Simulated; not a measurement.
**InPd: the effect of functional**

InPd:

```
CELL_PARAMETERS angstrom
3.29355 0.00000 0.00000
0.00000 3.29355 0.00000
0.00000 0.00000 3.29355
ATOMIC_POSITIONS crystal
In 0.00000 0.00000 0.00000
Pd 0.50000 0.50000 0.50000
```

The cell comes from a database or a generator and needn't be the stable form of this composition.

The cell isn't the ideal one: volume scaled by 1.02.

Alike in all runs:

| Item | Value |
| --- | --- |
| Program | unnamed code |
| Task | single point |
| Potentials or basis | all-electron LAPW, scalar-relativistic |
| Cutoff | 247 eV (chosen from the basis error) |
| Basis error allowed | 0.001 eV/atom |
| k mesh | 8 × 8 × 8 |
| Occupations | fermi-dirac, width 0.05 eV |
| Spin | no spin polarisation |

```tsv
functional	pressure (GPa)
LDA	-9.1
PBEsol	?
r2SCAN	-3.0
```

Question: What does the run with functional PBEsol give?

Answer: Pressure -5.3 GPa.

Wall times with 2 atoms in the input: PBEsol single point, 19 s; LDA single point, 20 s; r2SCAN single point, 26 s. They ran on one thread of Arm Neoverse N1. The times give a sense of scale, and aren't a controlled comparison. The hosts were shared, and the program was a development build.
